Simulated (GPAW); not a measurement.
Input of a GPAW 26.7.0 run:

run.py

```python
from ase import Atoms
from ase.dft.bandgap import bandgap
from ase.io import write
from ase.units import GPa
from ase.parallel import parprint
from gpaw import GPAW, PW, setup_paths

setup_paths.insert(0, '.')

atoms = Atoms(['W', 'Ta', 'C', 'C'],
              cell=[[1.5718551461, 0.9075109917, 5.1016196719],
                    [-1.5718551461, 0.9075109917, 5.1016196719],
                    [0.0, -1.8150219835, 5.1016196719]],
              scaled_positions=[[-0.002892, -0.012287, 0.015052],
                                [0.51833, 0.489399, 0.48742],
                                [0.257191, 0.244626, 0.249095],
                                [0.733652, 0.750897, 0.756444]],
              pbc=True)

calc = GPAW(mode=PW(800),
            xc='PBEsol',
            kpts={'size': (10, 10, 10), 'gamma': True},
            occupations={'name': 'fermi-dirac', 'width': 0.05},
            nbands=33,
            convergence={'density': 1e-05, 'energy': 1e-05},
            maxiter=150,
            txt='gpaw.txt')
atoms.calc = calc
energy = atoms.get_potential_energy()
forces = atoms.get_forces()
stress = atoms.get_stress()
calc.write('gs.gpw')
write('result.traj', atoms)
parprint(f'Energy: {energy:.6f} eV')
parprint('Forces (eV/A):')
parprint(forces.round(4))
parprint('Stress (GPa):', (stress / GPa).round(3))
parprint('Fermi level:', round(calc.get_fermi_level(), 4), 'eV')
parprint(f'Gap: {bandgap(calc)[0]:.4f} eV, direct: {bandgap(calc, direct=True)[0]:.4f} eV')
```

Potentials or basis: PAW data sets generated in the run's folder for this functional, pw.

Run with:

```console
$ gpaw-setup -f PBEsol C Ta W
$ OMP_NUM_THREADS=1 mpirun -n 4 gpaw python run.py
```

**Question.** Estimate the pressure.

**Answer.** -10.3 GPa.

**Question.** What does it give for the largest force?

**Answer.** 0.759 eV/Å.

Forces on the atoms (eV/Å):
```
W   -0.289 -0.019 -0.133
Ta  -0.339 -0.131  0.058
C   -0.059 -0.152 -0.044
C    0.687  0.302  0.118
```

Caveat: the program warned that so skewed a cell can give wrong results. The run has no spin-orbit coupling, so splittings on Ta, W are missing.

The PBEsol single point behind this (4 atoms in its input) needed 6.9 min of wall time on 4 MPI ranks of Arm Neoverse V2. The host was shared, so the time is rough.
